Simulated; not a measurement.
# Th2HN3 (P3m1): exact exchange against the cheap answer (a further series), part 2 of 2

Aim: see how the gap and pressure of Th2HN3 (P3m1) move with the amount and range of exact exchange, and what each run costs.

DFT at several levels, plane waves, PAW.

## 3. HSE06 form (fraction 0.3)

The input, input.yaml:

```yaml
crystal:
  lattice:
    - [4.0195619443, 1.0e-10, 0.0]
    - [-2.0097809722, 3.4810427558, 0.0]
    - [0.0, 0.0, 6.1734088001]
  atoms:
    - { symbol: H, position: [0.0, 0.0, 0.8503589949] }
    - { symbol: "N", position: [0.6666666667, 0.3333333333, 0.6488538027] }
    - { symbol: "N", position: [0.3333333333, 0.6666666667, 0.3548622203] }
    - { symbol: "N", position: [0.0, 0.0, 0.0179202821] }
    - { symbol: Th, position: [0.6666666667, 0.3333333333, 0.2501115947] }
    - { symbol: Th, position: [0.3333333333, 0.6666666667, 0.7279031051] }
basis:
  ecutwfc: 420
  ecutrho_ratio: 4
kpoints:
  mp_grid: { grid: [4, 4, 2] }
hamiltonian:
  xc: { preset: hse06, exx: { coeff: 0.3, omega: 0.20787 } }
scf:
  occupations: { method: gaussian, width: 0.05 }
  n_extra_bands: 15
output:
  forces: true
  stress: true
  eigenvalues: true
  populations: true
  hubbard: { sites: [{ species: Th, l: f }] }
  dos: { projected: true, de: 0.02 }
```

Launch:

```bash
$ dft run input.yaml --threads 8 --pin off --max-ram 12288MiB --backend cpu --events-out ev --progress --plain --runs-dir out
```

Log:

```text
Warning: output.stress: scf.convergence.dr2_threshold = 1e-7 eV (the SCF's general default) is looser than the 6e-10 eV advised for a printed stress (1e-10 eV for each atom of the cell: 6). What an SCF threshold leaves in a stress goes as its square root, and in the free energy as the threshold itself, and one threshold admits the most on a small cell: of the crystals measured, under no hybrid functional and no lock of the moments, on runs that ended without the residual-converged pass, on stresses that held no estimate of that error, the worst erred by over 100 MPa in a component at 1e-7 eV an atom and by under 5 at 1e-10. Set scf.convergence.dr2_threshold to 6e-10 eV or tighter. The threshold is an SCF's pass mark: one that does not reach it within its budget of iterations ends unconverged, or closes short of it on a stop that the run arms, and scf.convergence.dr2_threshold's page says what that costs each kind of run
Warning: output.stress: scf.exx.energy_threshold = 1e-6 eV is looser than the 6e-8 eV advised for a stress under a hybrid functional (1e-8 eV for each atom of the cell: 6). Every SCF of the exchange loop can meet its threshold on dr2 while the loop round them stops early: no threshold on dr2 bounds what that leaves in the stress. Set scf.exx.energy_threshold to 6e-8 eV or tighter. The threshold is the loop's pass mark: a loop that does not reach it within its budget of cycles ends unconverged, and scf.exx.energy_threshold's page has the law
Warning: RAYON_NUM_THREADS=8 ignored (pool sized by the plan → 8); use --threads N
Th: projections on atomic orbitals take those of the free atom [Xe 4f14 5d10] 5f0 6s2 6p6 6d2 7s2, of charge +0.00 (hamiltonian.pseudopotentials.projection_atoms); the dataset's partial waves leave at most 9.8e-5 of an orbital's norm unspanned inside its sphere
scf.n_extra_bands = 15 over 20 filled bands (N_el = 40.0): the run solves 35 bands
Engine: dft, aarch64-unknown-linux-gnu
Pseudopotentials: kind: paw
Pseudopotential: H, paw, valence charge 1, recommended cutoff 420 eV (normal), H.paw
Pseudopotential: N, paw, valence charge 5, recommended cutoff 420 eV (normal), N.paw
Pseudopotential: Th, paw, valence charge 12, recommended cutoff 420 eV (normal), Th.paw
Functional definition: unnamed
  parameter a_1 = 0.3
  parameter omega_1 = 0.20787/angstrom
  exchange = pbe_x + (-a_1)*pbe_x_sr(omega_1) + a_1*exact_x_sr(omega_1)
  correlation = pbe_c
Crystal: 6 atoms, lattice volume = 86.380 Å³
Basis set: ecut = 420 eV, 1701 PW (Γ), exchange–correlation on 54×54×90 points (8 copies of the dense FFT grid, shifted against one another)
Bands: 35, of which v1, the nominal top of the filled ones, is band 20 counted from 1 (19 counted from 0)
Symmetry: 6 space group operations
Space group: P3m1 (ITA 156), of the structure as read, at distance tolerance 4.4e-5 Å
k-points: 8 of 32 (time reversal used)
Non-local potential: H, projectors of the file, l = 0: 2, l = 1: 1
Non-local potential: N, projectors of the file, l = 0: 2, l = 1: 2, l = 2: 1
Non-local potential: Th, projectors of the file, l = 0: 3, l = 1: 2, l = 2: 2, l = 3: 3
PAW form: soft (Blöchl's): semilocal exchange-correlation on the pseudo side does not see the compensation charge
PAW frozen core: N, regenerated for the run's functional, and the local potential with it (the file was generated under x = pbe(κ = 0.804, μ = 0.2195149727645171), c = pbe(β = 0.06672455060314922))
PAW frozen core: Th, regenerated for the run's functional, and the local potential with it (the file was generated under x = pbe(κ = 0.804, μ = 0.2195149727645171), c = pbe(β = 0.06672455060314922))
PAW one-centre angular grid: H, 110 points (default); XC on 64 Gauss nodes
PAW one-centre angular grid: N, 110 points (default); XC on 64 Gauss nodes
PAW one-centre angular grid: Th, 590 points (default); XC on 64 Gauss nodes
Initial density: superposition of atomic densities (neutral atoms: chi_scale 0, normalization atom), corrected by the library's trained network
Initial wavefunctions: pseudopotential atomic-orbital guess
Functional: x = pbe(κ = 0.804, μ = 0.2195149727645171), c = pbe(β = 0.06672455060314922), warm-up for x = pbe(κ = 0.804, μ = 0.2195149727645171) + 0.3 (exact − pbe) at short range (hse, ω = 0.20787 Å⁻¹), c = pbe(β = 0.06672455060314922)
SCF iter   1: F=—  HF=-27642.896383 eV  |F-HF|=—  |Δ(HF+E_count)|=         —  Δρ=5.71e-3  dr2=1.58e-2  ethr=1.77e-3  ⟨swp⟩=5.5  Hψ=1275  notcnv=0
preconditioner: auto → none  [insulator: Δε(μ)=1.589 eV  Ē_g=12.709 eV  σ=0.050 eV  W_gap=1.00  n_scr=22 (ndim 8)  ℏωp=24.0 eV  f_vac=0.001  D(μ)=0.00/eV (n_scr^D=0)]
SCF iter   2: F=—  HF=-27642.902639 eV  |F-HF|=—  |Δ(HF+E_count)|=   6.26e-3  Δρ=2.54e-3  dr2=2.22e-3  ethr=3.96e-5  ⟨swp⟩=4.5  Hψ=896  notcnv=0  defer=4
SCF iter   3: F=—  HF=-27642.904081 eV  |F-HF|=—  |Δ(HF+E_count)|=   1.44e-3  Δρ=8.20e-4  dr2=4.36e-4  ethr=5.54e-6  ⟨swp⟩=3.6  Hψ=549  notcnv=0  defer=5
iter 4 solved again at ethr=8.22e-8 eV; its pass at ethr=1.09e-6 eV (dr2=3.29e-5 eV) is discarded
SCF iter   4: F=-27642.904218 eV  HF=-27642.904223 eV  |F-HF|=4.90e-6  |Δ(HF+E_count)|=   1.43e-4  Δρ=2.40e-4  dr2=3.48e-5  ethr=8.22e-8  ⟨swp⟩=3.5  Hψ=1055  notcnv=0  defer=1
SCF 1 stopped early in 4 iterations: F = -27642.904218 eV  dr2 = 3.48e-5
Initial density: handed on by an earlier stage of this run
Initial wavefunctions: those handed on with the density
Functional: x = pbe(κ = 0.804, μ = 0.2195149727645171) + 0.3 (exact − pbe) at short range (hse, ω = 0.20787 Å⁻¹), c = pbe(β = 0.06672455060314922)
Exchange kernel: α = 0.3000, screened, ω = 0.2079 Å⁻¹, Wigner–Seitz truncation, v(0) = 1016.2436 eV·Å³, q-mesh 4×4×2, nearest image of the exchange supercell L = 12.35 Å, pair-density grid 24×24×30, without the augmentation charges, whose exchange is taken in its separable form by FFT convolution over the k-point mesh (sized by the pseudopotential files, 24×24×45 at the most), smooth part of the exact exchange by density-matrix convolution
Frozen-core exchange: fock
SCF iter   1: F=—  HF=-27648.533710 eV  |F-HF|=—  |Δ(HF+E_count)|=         —  Δρ=1.30e-2  dr2=2.74e-1  ethr=8.69e-7  ⟨swp⟩=14.0  Hψ=2190  notcnv=0
preconditioner: auto → none  [insulator: Δε(μ)=3.040 eV  Ē_g=15.871 eV  σ=0.050 eV  W_gap=1.00  n_scr=22 (ndim 8)  ℏωp=24.0 eV  f_vac=0.000  D(μ)=0.00/eV (n_scr^D=0)]
SCF iter   2: F=—  HF=-27648.457514 eV  |F-HF|=—  |Δ(HF+E_count)|=   7.62e-2  Δρ=1.03e-2  dr2=9.94e-2  ethr=8.69e-7  ⟨swp⟩=6.1  Hψ=1373  notcnv=0
SCF iter   3: F=—  HF=-27648.437831 eV  |F-HF|=—  |Δ(HF+E_count)|=   1.97e-2  Δρ=2.63e-3  dr2=1.12e-2  ethr=8.69e-7  ⟨swp⟩=6.0  Hψ=1124  notcnv=0
SCF iter   4: F=—  HF=-27648.478120 eV  |F-HF|=—  |Δ(HF+E_count)|=   4.03e-2  Δρ=2.28e-3  dr2=6.43e-3  ethr=8.69e-7  ⟨swp⟩=5.0  Hψ=1184  notcnv=0
SCF iter   5: F=—  HF=-27648.476251 eV  |F-HF|=—  |Δ(HF+E_count)|=   1.87e-3  Δρ=7.27e-4  dr2=4.76e-4  ethr=8.69e-7  ⟨swp⟩=5.0  Hψ=917  notcnv=0
[... 1 line left out ...]
SCF iter   7: F=-27648.476891 eV  HF=-27648.476897 eV  |F-HF|=6.55e-6  |Δ(HF+E_count)|=   6.29e-5  Δρ=9.51e-5  dr2=1.45e-5  ethr=6.32e-7  ⟨swp⟩=3.0  Hψ=469  notcnv=0
SCF 2 stopped early in 7 iterations: F = -27648.476891 eV  dr2 = 1.45e-5
  Residual-converged pass: ⟨swp⟩=5.0  Hψ=834  notcnv=0  max |occ|·‖R‖ = 6.3e-6 eV (tolerance 6.7e-6 eV)  dr2=1.13e-5  dr2_onsite=3.58e-7  max |Δocc| = 0.0e0
hybrid outer 1: dexx = +4.807e-2 eV, tail = 1.10e-4 eV
Exchange kernel: α = 0.3000, screened, ω = 0.2079 Å⁻¹, Wigner–Seitz truncation, v(0) = 1016.2436 eV·Å³, q-mesh 4×4×2, nearest image of the exchange supercell L = 12.35 Å, pair-density grid 24×24×30, without the augmentation charges, whose exchange is taken in its separable form by FFT convolution over the k-point mesh (sized by the pseudopotential files, 24×24×45 at the most), smooth part of the exact exchange by density-matrix convolution
Frozen-core exchange: fock
SCF iter   1: F=—  HF=-27648.476416 eV  |F-HF|=—  |Δ(HF+E_count)|=         —  Δρ=1.78e-4  dr2=3.74e-5  ethr=1.37e-6  ⟨swp⟩=7.5  Hψ=1012  notcnv=0
preconditioner: auto → none  [insulator: Δε(μ)=2.927 eV  Ē_g=15.589 eV  σ=0.050 eV  W_gap=1.00  n_scr=22 (ndim 8)  ℏωp=24.0 eV  f_vac=0.000  D(μ)=0.00/eV (n_scr^D=0)]
SCF iter   2: F=—  HF=-27648.476407 eV  |F-HF|=—  |Δ(HF+E_count)|=   8.99e-6  Δρ=4.01e-5  dr2=1.50e-6  ethr=9.03e-8  ⟨swp⟩=3.5  Hψ=527  notcnv=0
SCF iter   3: F=—  HF=-27648.476409 eV  |F-HF|=—  |Δ(HF+E_count)|=   2.71e-6  Δρ=2.60e-5  dr2=5.27e-7  ethr=2.79e-9  ⟨swp⟩=6.4  Hψ=974  notcnv=0
SCF iter   4: F=—  HF=-27648.476409 eV  |F-HF|=—  |Δ(HF+E_count)|=   1.58e-7  Δρ=8.28e-6  dr2=4.22e-8  ethr=1.23e-9  ⟨swp⟩=3.0  Hψ=518  notcnv=0
SCF iter   5: F=—  HF=-27648.476409 eV  |F-HF|=—  |Δ(HF+E_count)|=   8.80e-8  Δρ=5.45e-6  dr2=4.70e-8  ethr=7.96e-11  ⟨swp⟩=6.9  Hψ=1052  notcnv=0  defer=1
SCF iter   6: F=—  HF=-27648.476409 eV  |F-HF|=—  |Δ(HF+E_count)|=   1.14e-8  Δρ=1.55e-6  dr2=4.37e-9  ethr=7.96e-11  ⟨swp⟩=3.2  Hψ=515  notcnv=0
SCF iter   7: F=-27648.476409 eV  HF=-27648.476409 eV  |F-HF|=2.04e-10  |Δ(HF+E_count)|=  6.84e-10  Δρ=5.86e-7  dr2=3.85e-10  ethr=8.85e-12  ⟨swp⟩=3.0  Hψ=539  notcnv=0
SCF 3 converged in 7 iterations: F = -27648.476409 eV  dr2 = 3.85e-10
  Residual-converged pass: ⟨swp⟩=3.6  Hψ=608  notcnv=0  max |occ|·‖R‖ = 7.3e-7 eV (tolerance 7.7e-7 eV)  dr2=4.45e-10  dr2_onsite=1.80e-11  max |Δocc| = 0.0e0
hybrid outer 2: dexx = +3.360e-6 eV, tail = 3.28e-8 eV, Δε = 5.89e-3 eV (about 1.11e-4 eV left of the loop's levels), ΔF = 1.60e-2 eV/Å (tail 1.40e-3)
Exchange kernel: α = 0.3000, screened, ω = 0.2079 Å⁻¹, Wigner–Seitz truncation, v(0) = 1016.2436 eV·Å³, q-mesh 4×4×2, nearest image of the exchange supercell L = 12.35 Å, pair-density grid 24×24×30, without the augmentation charges, whose exchange is taken in its separable form by FFT convolution over the k-point mesh (sized by the pseudopotential files, 24×24×45 at the most), smooth part of the exact exchange by density-matrix convolution
Frozen-core exchange: fock
SCF iter   1: F=—  HF=-27648.476410 eV  |F-HF|=—  |Δ(HF+E_count)|=         —  Δρ=2.17e-6  dr2=2.38e-9  ethr=4.10e-10  ⟨swp⟩=10.0  Hψ=1147  notcnv=0
preconditioner: auto → none  [insulator: Δε(μ)=2.929 eV  Ē_g=15.590 eV  σ=0.050 eV  W_gap=1.00  n_scr=22 (ndim 8)  ℏωp=24.0 eV  f_vac=0.000  D(μ)=0.00/eV (n_scr^D=0)]
SCF iter   2: F=-27648.476410 eV  HF=-27648.476410 eV  |F-HF|=5.09e-11  |Δ(HF+E_count)|=  5.78e-10  Δρ=4.53e-7  dr2=1.41e-10  ethr=5.78e-12  ⟨swp⟩=3.6  Hψ=592  notcnv=0
SCF 4 converged in 2 iterations: F = -27648.476410 eV  dr2 = 1.41e-10
  Residual-converged pass: ⟨swp⟩=3.0  Hψ=582  notcnv=0  max |occ|·‖R‖ = 9.8e-7 eV (tolerance 1.1e-6 eV)  dr2=1.80e-10  dr2_onsite=6.37e-12  max |Δocc| = 0.0e0
hybrid outer 3: dexx = +8.853e-10 eV, tail = 3.04e-10 eV, Δε = 3.80e-5 eV (about 4.11e-6 eV left of the loop's levels), ΔF = 8.59e-5 eV/Å (tail 1.18e-4)
hybrid SCF converged: 3 outer / 16 inner (+4 warm-up), last move |dexx| = 8.85e-10 eV, tail = 3.04e-10 eV
Stability not checked: this state was not tested for a lower state beside it, because the functional holds exact exchange (a hybrid, or Hartree-Fock), whose exchange loop this test does not read (fock_operator; see scf.lower_state_search)
Free energy (F): -27648.476410 eV
Frozen-core exchange: fock
Harris-Foulkes:  -27648.476410 eV  (|F-HF|=5.09e-11)
Internal energy: -27648.476410 eV  (E = F + TS)
E sigma→0 (E₀):  -27648.476410 eV
Fermi energy:    13.354030 eV
--- Per-component energies (eV) ---
  E_band       = -20.033732
  E_kinetic    = 860.038721
  E_local      = -1213.527425  (includes V_loc(G=0)·N_el)
  E_nonlocal   = 445.591296
  E_hartree    = 352.438399
  E_xc         = -731.694791
  E_vxc        = -457.461174  (∫ρ·V_xc dr)
  E_exx        = -105.921980  (= α·E_x^exact, valence–valence)
  E_paw        = -24614.847633  (= ΣΔE_a)
  E_vpaw       = -147.707029  (= ΣTr[D̂ρ^β])
  E_aug_tail   = -0.001076  (compensation charges beyond the density's cutoff)
  E_ewald      = -2639.867594
  E_core_change = -0.684324  (= ΣΔE_core)
  E_smearing   = -0.000000  (= −TS)
  E_closure    = -0.000002  (closes the sum)
  Σ components = -27648.476410   (vs F -27648.476410, Δ=0.00e0)
--- Forces (eV/Å), atoms counted from 1 ---
  atom   1  H      0.00000000     0.00000000     0.49955770
  atom   2  N      0.00000000     0.00000000     0.07825719
  atom   3  N     -0.00000000     0.00000000     0.02756852
  atom   4  N     -0.00000000    -0.00000000    -0.57563533
  atom   5  Th    -0.00000000     0.00000000     0.38271601
  atom   6  Th     0.00000000    -0.00000000    -0.41244651
  max |Σ_I F_I| component: 1.76e-5 eV/Å
--- Stress (GPa, compression-positive) ---
       -3.392499       0.000000      -0.000000
        0.000000      -3.392499      -0.000000
       -0.000000      -0.000000      -3.746859
  P = ⅓ Tr σ = -3.5106 GPa (-35.106 kbar)
--- Band table (eV; the first three rows and the last of 8) ---
  k-point 0: bands = ["-28.5723", "-28.3950", "-7.2930", "-5.1166", "-5.1166", "-4.7152", "-4.7152", "-4.6368", "-4.3691", "-2.1443", "-0.4499", "5.9331", "8.3555", "8.3555", "8.9706", "8.9706", "9.7010", "10.8605", "10.8605", "11.1710", "14.8179", "16.1578", "16.1578", "16.7198", "18.2361", "18.2551", "18.2551", "18.8632", "18.8632", "18.9246", "19.0393", "19.0393", "19.0460", "19.1042", "19.2314"]
  k-point 1: bands = ["-28.5459", "-28.4226", "-6.7246", "-6.1765", "-5.0810", "-5.0810", "-4.7521", "-4.7521", "-3.2002", "-2.0704", "-0.6709", "6.0645", "8.0093", "8.0093", "9.1974", "9.1974", "9.4074", "10.5471", "11.1322", "11.1322", "15.6114", "16.5285", "16.7339", "16.7339", "17.8604", "17.8839", "17.8839", "18.2949", "18.2949", "18.7442", "19.0537", "19.0949", "19.0949", "19.2235", "19.7448"]
  k-point 2: bands = ["-28.5277", "-28.3794", "-7.0124", "-6.6423", "-5.9684", "-5.3307", "-4.8105", "-4.7474", "-3.3220", "-0.9303", "-0.1649", "5.8113", "8.9368", "9.0858", "9.5355", "9.6086", "9.8209", "10.2870", "10.8308", "10.9837", "15.4048", "16.6006", "16.9194", "17.4452", "17.8127", "18.0656", "18.2590", "18.5733", "18.6741", "18.8393", "18.9864", "19.0011", "19.1646", "19.3581", "19.3790"]
  k-point 7: bands = ["-28.4751", "-28.3715", "-7.3855", "-7.1775", "-6.1280", "-5.5957", "-5.0105", "-4.9138", "-3.3015", "0.1089", "0.3587", "6.2361", "7.8705", "8.6650", "9.6172", "9.8573", "10.2202", "11.0282", "11.2773", "11.8886", "15.8326", "16.4411", "17.1367", "17.8308", "17.9567", "18.2166", "18.3131", "18.4156", "18.6456", "18.7042", "18.8012", "19.0234", "19.1983", "19.4862", "19.6187"]
--- Löwdin populations: 6 sites ---
  site symbol       q [e]
     0      H      0.7978
     1      N      5.6018
     2      N      5.5980
     3      N      5.7823
     4     Th     10.9694
     5     Th     11.1027
  spilling = 0.003700 (of n_electrons = 40.000000)
--- Occupation matrices: 2 shells (Löwdin-built; ε = 2.00e-2, provisional) ---
  Th4 f_5F: site group C3v (3m)
  Th4 f_5F -      Tr n = 0.2854  λ = 0.028 0.031 0.031 0.039 0.042 0.042 0.072  [6× xz2 0.17 E(0.67) | z3 0.51 A1(1.00)]
  Th5 f_5F: site group C3v (3m)
  Th5 f_5F -      Tr n = 0.3091  λ = 0.030 0.030 0.041 0.046 0.048 0.048 0.065  [7× z3 0.14 E(0.57)]
  Tr n, λ and their labels are of the run-group-symmetrised matrices; stabiliser: 12 of 12 elements of G0×{1,Θ} (closed), max defect 3.6e-16 at τ = 4.2e-3
```

Run time: 8.3 s. Hardware: 8 threads of Arm Neoverse V2, shared host; peak memory 0.96 GiB.

Read off: volume 14.397 Å³/atom, pressure -3.51 GPa, mesh gap 2.93 eV.

Counts of states by energy window, in eV from the valence-band top:

| from | to | total | Th 5f | N 2p | Th 6d |
| --- | --- | --- | --- | --- | --- |
| -7 | -6 | 0.20 | 0.00 | 0.10 | 0.03 |
| -6 | -5 | 1.81 | 0.03 | 0.92 | 0.24 |
| -5 | -4 | 0.12 | 0.00 | 0.07 | 0.03 |
| -4 | -3 | 2.60 | 0.07 | 1.54 | 0.72 |
| -3 | -2 | 5.02 | 0.20 | 3.19 | 1.25 |
| -2 | -1 | 4.82 | 0.38 | 3.34 | 0.73 |
| -1 | 0 | 3.43 | 0.35 | 2.62 | 0.27 |
| 0 | 1 | 0.00 | 0.00 | 0.00 | 0.00 |
| 1 | 2 | 0.00 | 0.00 | 0.00 | 0.00 |
| 2 | 3 | 0.00 | 0.00 | 0.00 | 0.00 |
| 3 | 4 | 1.88 | 0.57 | 0.29 | 0.83 |
| 4 | 5 | 2.41 | 0.96 | 0.17 | 1.02 |
| 5 | 6 | 4.29 | 2.39 | 0.24 | 1.25 |

## 4. The sweep

This closing draws on all 2 parts.

| level | exact exchange | gap on the mesh (eV) | change of gap (eV) | pressure (GPa) | wall time | CPU time |
| --- | --- | --- | --- | --- | --- | --- |
| PBE (earlier series) | 0.00 | 1.58 | 0 | 0.0 | 0.58 s | 2.6 s |
| PBE0 form (fraction 0.4) | 0.40 | 4.54 | +2.96 | -4.3 | 8.7 s | 50 s |
| HSE06 form (fraction 0.3) | 0.30 | 2.93 | +1.35 | -3.5 | 8.3 s | 47 s |

Changes count from PBE. Times are on 8 threads of Arm Neoverse V2, shared host; the hybrid runs also made densities of states.

Against 1.58 eV at PBE, the runs with exact exchange give 2.93 (HSE06 form (fraction 0.3)) to 4.54 eV (PBE0 form (fraction 0.4)). The pressure spans -4.3 to 0.0 GPa, negative where a level wants a smaller cell on this coarse mesh, whose own error is in all of them. The median run with exact exchange took 18 times the CPU time of the cheap one. Gaps are over this coarse mesh alone, and total energies of different levels can't be compared. Spin–orbit coupling is left out, though the cell holds Th; in elements this heavy it can shift levels and gaps by tenths of an eV. The program warned that the SCF threshold is loose for the stress of this hybrid run.
